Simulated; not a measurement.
# BAs (F-43m): equation of state

How stiff is BAs (F-43m)? Energies and pressures are computed at volumes on both sides of the relaxed cell and fitted.

Program: an electronic-structure code. Level of theory: DFT PBE, scalar-relativistic, plane waves, PAW. These are calculated values, not measurements.

2 further runs of the same task are left out: 1 that didn't finish, 1 set aside as unsound or not needed. Runs told in other sessions of the task aren't counted.

**What was measured.**

From “Basic Physical Properties of Cubic Boron Arsenide”, 2019, arxiv:1911.11281, for a bulk crystal of BAs: bulk modulus 148 GPa.

How close the calculation comes is told below.

**1. The system as given**

The structure is cubic, space group F-43m (No. 216). The conventional cell has a = 4.808 Å, b = 4.808 Å, c = 4.808 Å, α = 90.00°, β = 90.00°, γ = 90.00°. Around B (site symmetry -43m) lie 4 As at 2.08 Å. Around As (site symmetry -43m) lie 4 B at 2.08 Å.

As a file:

```
B As
1.0
     0.00000    2.40376    2.40376
     2.40376    0.00000    2.40376
     2.40376    2.40376    0.00000
B As
1 1
Direct
  0.00000 0.00000 0.00000
  0.75000 0.75000 0.75000
```

This cell comes from an earlier session at PBE: 13.889 Å³/atom at 0.15 GPa, on a 12×12×12 mesh.

Volume factors to run: 0.980, 1.020, 0.960, 1.040.

**2. Volume × 0.980**

Contents of input.yaml:

```yaml
crystal:
  lattice:
    - [0.0, 2.3876220575, 2.3876220575]
    - [2.3876220575, 0.0, 2.3876220575]
    - [2.3876220575, 2.3876220575, 0.0]
  atoms:
    - { symbol: B, position: [0.0, 0.0, 0.0] }
    - { symbol: As, position: [0.75, 0.75, 0.75] }
basis:
  ecutwfc: 420
  ecutrho_ratio: 4
kpoints:
  mp_grid: { grid: [12, 12, 12] }
hamiltonian:
  xc: pbe
scf:
  occupations: { method: gaussian, width: 0.05 }
output:
  forces: true
  stress: true
  eigenvalues: true
```

The run is started by

```sh
$ dft run input.yaml --threads 4 --pin off --max-ram 7168MiB --backend cpu --events-out ev --progress --plain --runs-dir out
```

Standard output:

```text
Warning: RAYON_NUM_THREADS=4 ignored (pool sized by the plan → 4); use --threads N
Engine: dft, aarch64-unknown-linux-gnu
Pseudopotentials: kind: paw
Pseudopotential: B, paw, valence charge 3, recommended cutoff 420 eV (normal), B.paw
Pseudopotential: As, paw, valence charge 15, recommended cutoff 420 eV (normal), As.paw
Functional definition: PBE
  parameter kappa = 0.804
  parameter beta = 0.06672455060314922
  exchange = pbe_x(kappa = kappa, mu = beta*pi^2/3)
  correlation = pbe_c(beta = beta)
Crystal: 2 atoms, lattice volume = 27.222 Å³
Basis set: ecut = 420 eV, 531 PW (Γ), exchange–correlation on 48×48×48 points (8 copies of the dense FFT grid, shifted against one another)
Bands: 13, of which v1, the nominal top of the filled ones, is band 9 counted from 1 (8 counted from 0)
Symmetry: 24 space group operations
Space group: F-43m (ITA 216), of the structure as read, at distance tolerance 3.0e-5 Å
k-points: 72 of 1728 (time reversal used)
Non-local potential: B, projectors of the file, l = 0: 2, l = 1: 2, l = 2: 1
Non-local potential: As, projectors of the file, l = 0: 2, l = 1: 2, l = 2: 3, l = 3: 1
PAW form: soft (Blöchl's): semilocal exchange-correlation on the pseudo side does not see the compensation charge
PAW one-centre angular grid: B, 110 points (default); XC on 64 Gauss nodes
PAW one-centre angular grid: As, 590 points (default); XC on 64 Gauss nodes
Initial density: superposition of atomic densities (neutral atoms: chi_scale 0, normalization atom), corrected by the library's trained network
Initial wavefunctions: pseudopotential atomic-orbital guess
Functional: x = pbe(κ = 0.804, μ = 0.2195149727645171), c = pbe(β = 0.06672455060314922)
SCF iter   1: F=—  HF=-5012.099959 eV  |F-HF|=—  |Δ(HF+E_count)|=         —  Δρ=8.03e-4  dr2=1.06e-4  ethr=1.77e-3  ⟨swp⟩=5.5  Hψ=5345  notcnv=0
preconditioner: auto → none  [insulator: Δε(μ)=1.192 eV  Ē_g=12.423 eV  σ=0.050 eV  W_gap=1.00  n_scr=8 (ndim 8)  ℏωp=20.1 eV  f_vac=0.001  D(μ)=0.00/eV (n_scr^D=0)  ε∞_Penn≈3.6]
SCF iter   2: F=—  HF=-5012.100002 eV  |F-HF|=—  |Δ(HF+E_count)|=   4.29e-5  Δρ=4.45e-4  dr2=3.28e-5  ethr=5.91e-7  ⟨swp⟩=2.8  Hψ=2235  notcnv=0
SCF iter   3: F=—  HF=-5012.100028 eV  |F-HF|=—  |Δ(HF+E_count)|=   2.60e-5  Δρ=2.46e-4  dr2=5.49e-6  ethr=1.82e-7  ⟨swp⟩=2.2  Hψ=1489  notcnv=0
SCF iter   4: F=—  HF=-5012.100053 eV  |F-HF|=—  |Δ(HF+E_count)|=   2.43e-5  Δρ=4.86e-5  dr2=8.16e-7  ethr=3.05e-8  ⟨swp⟩=2.4  Hψ=1583  notcnv=0
iter 5 did not close the SCF: its close was put off for the readings that it lacked (scf_convergence_deferred on its scf_iter line)
SCF iter   5: F=-5012.100052 eV  HF=-5012.100052 eV  |F-HF|=2.32e-8  |Δ(HF+E_count)|=   1.20e-7  Δρ=1.14e-5  dr2=4.21e-8  ethr=4.53e-9  ⟨swp⟩=2.0  Hψ=1578  notcnv=0
SCF iter   6: F=-5012.100052 eV  HF=-5012.100052 eV  |F-HF|=1.01e-8  |Δ(HF+E_count)|=   1.27e-9  Δρ=4.80e-6  dr2=6.28e-9  ethr=2.34e-10  ⟨swp⟩=2.2  Hψ=2917  notcnv=0
SCF 1 converged in 6 iterations: F = -5012.100052 eV  dr2 = 6.28e-9
SCF converged after 6 iterations
Free energy (F): -5012.100052 eV
Harris-Foulkes:  -5012.100052 eV  (|F-HF|=1.01e-8)
Internal energy: -5012.100052 eV  (E = F + TS)
E sigma→0 (E₀):  -5012.100052 eV
Fermi energy:    11.737894 eV
--- Per-component energies (eV) ---
  E_band       = -210.025284
  E_kinetic    = 152.123874
  E_local      = -1692.946119  (includes V_loc(G=0)·N_el)
  E_nonlocal   = -657.789564
  E_hartree    = 939.666928
  E_xc         = -111.449327
  E_vxc        = -117.686682  (∫ρ·V_xc dr)
  E_paw        = -1915.296277  (= ΣΔE_a)
  E_vpaw       = 226.942867  (= ΣTr[D̂ρ^β])
  E_aug_tail   = 0.000007  (compensation charges beyond the density's cutoff)
  E_ewald      = -1726.409575
  E_smearing   = -0.000000  (= −TS)
  E_closure    = 0.000000  (closes the sum)
  Σ components = -5012.100052   (vs F -5012.100052, Δ=0.00e0)
--- Forces (eV/Å), atoms counted from 1 ---
  atom   1  B     -0.00000000    -0.00000000    -0.00000000
  atom   2  As     0.00000000     0.00000000     0.00000000
  max |Σ_I F_I| component: 5.18e-16 eV/Å
--- Stress (GPa, compression-positive) ---
        2.928220       0.000000      -0.000000
        0.000000       2.928220       0.000000
       -0.000000       0.000000       2.928220
  P = ⅓ Tr σ = 2.9282 GPa (29.282 kbar)
--- Band table (eV; the first three rows and the last of 72) ---
  k-point 0: bands = ["-24.6693", "-24.6693", "-24.6693", "-24.6468", "-24.6468", "-4.2702", "11.1433", "11.1433", "11.1433", "14.4257", "14.4257", "14.4257", "15.8307"]
  k-point 1: bands = ["-24.6690", "-24.6687", "-24.6687", "-24.6468", "-24.6468", "-4.1558", "10.1045", "10.9246", "10.9246", "14.5742", "14.7139", "14.7139", "16.4585"]
  k-point 2: bands = ["-24.6685", "-24.6673", "-24.6673", "-24.6467", "-24.6467", "-3.8167", "8.1856", "10.4618", "10.4618", "14.4495", "15.3143", "15.3143", "17.8006"]
  k-point 71: bands = ["-24.6658", "-24.6620", "-24.6536", "-24.6495", "-24.6437", "0.0771", "3.0861", "5.6559", "5.9506", "16.4095", "17.0910", "17.9622", "18.1979"]
```

Wall time 0.74 s (4 threads of Arm Neoverse V2, shared host); peak memory 0.31 GiB.

This gives: volume 13.611 Å³/atom, pressure 2.93 GPa, gap on the mesh 1.19 eV.

**3. Volume × 1.020**

Edit input.yaml of step 2 so:

```diff
@@ -2,5 +2,5 @@
   lattice:
-    - [0.0, 2.3876220575, 2.3876220575]
-    - [2.3876220575, 0.0, 2.3876220575]
-    - [2.3876220575, 2.3876220575, 0.0]
+    - [0.0, 2.4196745005, 2.4196745005]
+    - [2.4196745005, 0.0, 2.4196745005]
+    - [2.4196745005, 2.4196745005, 0.0]
   atoms:
```

The run is started by

```sh
$ dft run input.yaml --threads 4 --pin off --max-ram 7168MiB --backend cpu --events-out ev --progress --plain --runs-dir out
```

Standard output:

```text
Warning: RAYON_NUM_THREADS=4 ignored (pool sized by the plan → 4); use --threads N
[... 9 set-up lines as earlier in the session ...]
Crystal: 2 atoms, lattice volume = 28.334 Å³
Basis set: ecut = 420 eV, 537 PW (Γ), exchange–correlation on 48×48×48 points (8 copies of the dense FFT grid, shifted against one another)
Bands: 13, of which v1, the nominal top of the filled ones, is band 9 counted from 1 (8 counted from 0)
[... 2 set-up lines as earlier in the session ...]
k-points: 72 of 1728 (time reversal used)
[... 8 set-up lines as earlier in the session ...]
SCF iter   1: F=—  HF=-5012.101358 eV  |F-HF|=—  |Δ(HF+E_count)|=         —  Δρ=6.74e-4  dr2=4.53e-5  ethr=1.77e-3  ⟨swp⟩=5.4  Hψ=5381  notcnv=0
preconditioner: auto → none  [insulator: Δε(μ)=1.232 eV  Ē_g=12.108 eV  σ=0.050 eV  W_gap=1.00  n_scr=8 (ndim 8)  ℏωp=19.7 eV  f_vac=0.001  D(μ)=0.00/eV (n_scr^D=0)  ε∞_Penn≈3.7]
SCF iter   2: F=—  HF=-5012.101352 eV  |F-HF|=—  |Δ(HF+E_count)|=   6.41e-6  Δρ=3.97e-4  dr2=2.48e-5  ethr=2.52e-7  ⟨swp⟩=2.5  Hψ=2182  notcnv=0
SCF iter   3: F=—  HF=-5012.101373 eV  |F-HF|=—  |Δ(HF+E_count)|=   2.09e-5  Δρ=2.25e-4  dr2=3.06e-6  ethr=1.38e-7  ⟨swp⟩=3.0  Hψ=1607  notcnv=0
SCF iter   4: F=—  HF=-5012.101396 eV  |F-HF|=—  |Δ(HF+E_count)|=   2.34e-5  Δρ=5.30e-5  dr2=1.20e-6  ethr=1.70e-8  ⟨swp⟩=2.0  Hψ=1584  notcnv=0
SCF iter   5: F=—  HF=-5012.101396 eV  |F-HF|=—  |Δ(HF+E_count)|=   5.28e-7  Δρ=1.57e-5  dr2=1.01e-7  ethr=6.67e-9  ⟨swp⟩=2.2  Hψ=1532  notcnv=0
SCF iter   6: F=-5012.101395 eV  HF=-5012.101395 eV  |F-HF|=2.31e-8  |Δ(HF+E_count)|=   2.56e-8  Δρ=7.00e-6  dr2=1.88e-8  ethr=5.56e-10  ⟨swp⟩=4.0  Hψ=2686  notcnv=0
SCF 1 converged in 6 iterations: F = -5012.101395 eV  dr2 = 1.88e-8
SCF converged after 6 iterations
Free energy (F): -5012.101395 eV
Harris-Foulkes:  -5012.101395 eV  (|F-HF|=2.31e-8)
Internal energy: -5012.101395 eV  (E = F + TS)
E sigma→0 (E₀):  -5012.101395 eV
Fermi energy:    11.129996 eV
--- Per-component energies (eV) ---
  E_band       = -219.521300
  E_kinetic    = 150.397829
  E_local      = -1727.911148  (includes V_loc(G=0)·N_el)
  E_nonlocal   = -657.860183
  E_hartree    = 952.884178
  E_xc         = -110.814486
  E_vxc        = -116.847814  (∫ρ·V_xc dr)
  E_paw        = -1915.257061  (= ΣΔE_a)
  E_vpaw       = 226.937126  (= ΣTr[D̂ρ^β])
  E_aug_tail   = 0.000006  (compensation charges beyond the density's cutoff)
  E_ewald      = -1703.540530
  E_smearing   = -0.000000  (= −TS)
  E_closure    = -0.000000  (closes the sum)
  Σ components = -5012.101395   (vs F -5012.101395, Δ=0.00e0)
--- Forces (eV/Å), atoms counted from 1 ---
  atom   1  B     -0.00000000     0.00000000    -0.00000000
  atom   2  As    -0.00000000     0.00000000     0.00000000
  max |Σ_I F_I| component: 5.56e-16 eV/Å
--- Stress (GPa, compression-positive) ---
       -2.361618      -0.000000      -0.000000
       -0.000000      -2.361618       0.000000
        0.000000       0.000000      -2.361618
  P = ⅓ Tr σ = -2.3616 GPa (-23.616 kbar)
--- Band table (eV; the first three rows and the last of 72) ---
  k-point 0: bands = ["-25.2470", "-25.2470", "-25.2470", "-25.2278", "-25.2278", "-4.5397", "10.5149", "10.5149", "10.5149", "13.7482", "13.7482", "13.7482", "14.7003"]
  k-point 1: bands = ["-25.2468", "-25.2466", "-25.2466", "-25.2278", "-25.2278", "-4.4295", "9.4903", "10.3065", "10.3065", "13.8231", "14.0238", "14.0238", "15.4065"]
  k-point 2: bands = ["-25.2463", "-25.2454", "-25.2454", "-25.2277", "-25.2277", "-4.1031", "7.6193", "9.8626", "9.8626", "13.6339", "14.6030", "14.6030", "16.8241"]
  k-point 71: bands = ["-25.2442", "-25.2409", "-25.2337", "-25.2301", "-25.2252", "-0.4175", "2.6381", "5.2676", "5.5531", "15.7704", "16.2447", "17.2457", "17.3198"]
```

It took 0.74 s on 4 threads of Arm Neoverse V2, shared host; peak memory 0.31 GiB.

Result: volume 14.167 Å³/atom, pressure -2.36 GPa, gap on the mesh 1.23 eV.

**4. Volume × 0.960**

Edit input.yaml of step 3 so:

```diff
@@ -2,5 +2,5 @@
   lattice:
-    - [0.0, 2.4196745005, 2.4196745005]
-    - [2.4196745005, 0.0, 2.4196745005]
-    - [2.4196745005, 2.4196745005, 0.0]
+    - [0.0, 2.3712679686, 2.3712679686]
+    - [2.3712679686, 0.0, 2.3712679686]
+    - [2.3712679686, 2.3712679686, 0.0]
   atoms:
```

The run is started by

```sh
$ dft run input.yaml --threads 4 --pin off --max-ram 7168MiB --backend cpu --events-out ev --progress --plain --runs-dir out
```

Standard output:

```text
Warning: RAYON_NUM_THREADS=4 ignored (pool sized by the plan → 4); use --threads N
[... 9 set-up lines as earlier in the session ...]
Crystal: 2 atoms, lattice volume = 26.667 Å³
Basis set: ecut = 420 eV, 531 PW (Γ), exchange–correlation on 48×48×48 points (8 copies of the dense FFT grid, shifted against one another)
Bands: 13, of which v1, the nominal top of the filled ones, is band 9 counted from 1 (8 counted from 0)
[... 2 set-up lines as earlier in the session ...]
k-points: 72 of 1728 (time reversal used)
[... 8 set-up lines as earlier in the session ...]
SCF iter   1: F=—  HF=-5012.084536 eV  |F-HF|=—  |Δ(HF+E_count)|=         —  Δρ=8.88e-4  dr2=1.43e-4  ethr=1.77e-3  ⟨swp⟩=5.4  Hψ=5329  notcnv=0
preconditioner: auto → none  [insulator: Δε(μ)=1.170 eV  Ē_g=12.588 eV  σ=0.050 eV  W_gap=1.00  n_scr=8 (ndim 8)  ℏωp=20.3 eV  f_vac=0.000  D(μ)=0.00/eV (n_scr^D=0)  ε∞_Penn≈3.6]
SCF iter   2: F=—  HF=-5012.084605 eV  |F-HF|=—  |Δ(HF+E_count)|=   6.87e-5  Δρ=4.77e-4  dr2=3.82e-5  ethr=7.95e-7  ⟨swp⟩=2.8  Hψ=2225  notcnv=0
SCF iter   3: F=—  HF=-5012.084634 eV  |F-HF|=—  |Δ(HF+E_count)|=   2.92e-5  Δρ=2.53e-4  dr2=6.85e-6  ethr=2.12e-7  ⟨swp⟩=2.0  Hψ=1570  notcnv=0
SCF iter   4: F=—  HF=-5012.084657 eV  |F-HF|=—  |Δ(HF+E_count)|=   2.31e-5  Δρ=6.33e-5  dr2=9.24e-7  ethr=3.81e-8  ⟨swp⟩=2.0  Hψ=1234  notcnv=0
iter 5 did not close the SCF: its close was put off for the readings that it lacked (scf_convergence_deferred on its scf_iter line)
SCF iter   5: F=-5012.084658 eV  HF=-5012.084658 eV  |F-HF|=2.86e-8  |Δ(HF+E_count)|=   9.07e-7  Δρ=1.32e-5  dr2=5.41e-8  ethr=5.13e-9  ⟨swp⟩=2.5  Hψ=1417  notcnv=0
SCF iter   6: F=-5012.084658 eV  HF=-5012.084658 eV  |F-HF|=6.01e-10  |Δ(HF+E_count)|=   5.43e-9  Δρ=1.25e-6  dr2=3.42e-10  ethr=3.00e-10  ⟨swp⟩=2.0  Hψ=3123  notcnv=0
SCF 1 converged in 6 iterations: F = -5012.084658 eV  dr2 = 3.42e-10
SCF converged after 6 iterations
Free energy (F): -5012.084658 eV
Harris-Foulkes:  -5012.084658 eV  (|F-HF|=6.01e-10)
Internal energy: -5012.084658 eV  (E = F + TS)
E sigma→0 (E₀):  -5012.084658 eV
Fermi energy:    12.059639 eV
--- Per-component energies (eV) ---
  E_band       = -205.010306
  E_kinetic    = 153.043413
  E_local      = -1674.801387  (includes V_loc(G=0)·N_el)
  E_nonlocal   = -657.747443
  E_hartree    = 932.836207
  E_xc         = -111.785651
  E_vxc        = -118.130170  (∫ρ·V_xc dr)
  E_paw        = -1915.313581  (= ΣΔE_a)
  E_vpaw       = 226.953862  (= ΣTr[D̂ρ^β])
  E_aug_tail   = 0.000008  (compensation charges beyond the density's cutoff)
  E_ewald      = -1738.316224
  E_smearing   = -0.000000  (= −TS)
  E_closure    = 0.000000  (closes the sum)
  Σ components = -5012.084658   (vs F -5012.084658, Δ=0.00e0)
--- Forces (eV/Å), atoms counted from 1 ---
  atom   1  B     -0.00000000     0.00000000     0.00000000
  atom   2  As     0.00000000     0.00000000     0.00000000
  max |Σ_I F_I| component: 5.17e-16 eV/Å
--- Stress (GPa, compression-positive) ---
        6.008543       0.000000      -0.000000
        0.000000       6.008543       0.000000
       -0.000000       0.000000       6.008543
  P = ⅓ Tr σ = 6.0085 GPa (60.085 kbar)
--- Band table (eV; the first three rows and the last of 72) ---
  k-point 0: bands = ["-24.3647", "-24.3647", "-24.3647", "-24.3405", "-24.3405", "-4.1275", "11.4759", "11.4759", "11.4759", "14.7846", "14.7846", "14.7846", "16.4271"]
  k-point 1: bands = ["-24.3645", "-24.3641", "-24.3641", "-24.3405", "-24.3405", "-4.0110", "10.4284", "11.2519", "11.2519", "14.9651", "15.0795", "15.0795", "17.0207"]
  k-point 2: bands = ["-24.3638", "-24.3626", "-24.3626", "-24.3403", "-24.3403", "-3.6652", "8.4841", "10.7792", "10.7792", "14.8770", "15.6909", "15.6909", "18.3185"]
  k-point 71: bands = ["-24.3609", "-24.3569", "-24.3477", "-24.3435", "-24.3371", "0.3385", "3.3241", "5.8615", "6.1610", "16.7468", "17.5381", "18.3405", "18.6597"]
```

Run time: 0.74 s. Hardware: 4 threads of Arm Neoverse V2, shared host; peak memory 0.31 GiB.

This gives: volume 13.333 Å³/atom, pressure 6.01 GPa, gap on the mesh 1.17 eV.

[end of part 1 of 2]
